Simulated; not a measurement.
The system is Co.

```
Co
1.0
     2.47056    0.00000    0.00000
    -1.23528    2.13957    0.00000
     0.00000    0.00000    8.08823
Co
4
Direct
  0.66667 0.33333 0.75000
  0.00000 0.00000 0.50000
  0.33333 0.66667 0.25000
  0.00000 0.00000 0.00000
```

Base run:

* Program: an electronic-structure code
* Functional: r2SCAN
* Potentials or basis: all-electron LAPW, scalar-relativistic
* Cutoff: 290 eV
* Density cutoff: 1161 eV
* Basis error allowed: 0.002 eV/atom
* k mesh: 12 × 12 × 4
* Occupations: fermi-dirac, width 0.05 eV
* Spin: collinear spin, ferromagnetic start
* Starting moments: [2.0, 2.0, 2.0, 2.0] μB

Its results: pressure -0.1 GPa; net moment 7.08 μB per cell; site moments Co +1.87, +1.84 μB.

Q: The run is repeated on the same cell with these changes: functional from r2SCAN to LDA. What comes out?

A: Pressure -14.7 GPa; net moment 6.36 μB per cell; site moments Co +1.63, +1.62 μB.

Not every run made on this cell is shown here.

Wall-clock times with 4 atoms in the input: LDA band structure, 15 s; r2SCAN band structure, 26 s. They ran on 4 threads of Intel Xeon 6975P-C (Granite Rapids). The times give a sense of scale, and aren't a controlled comparison. The hosts were shared with other jobs. The program was a development build.
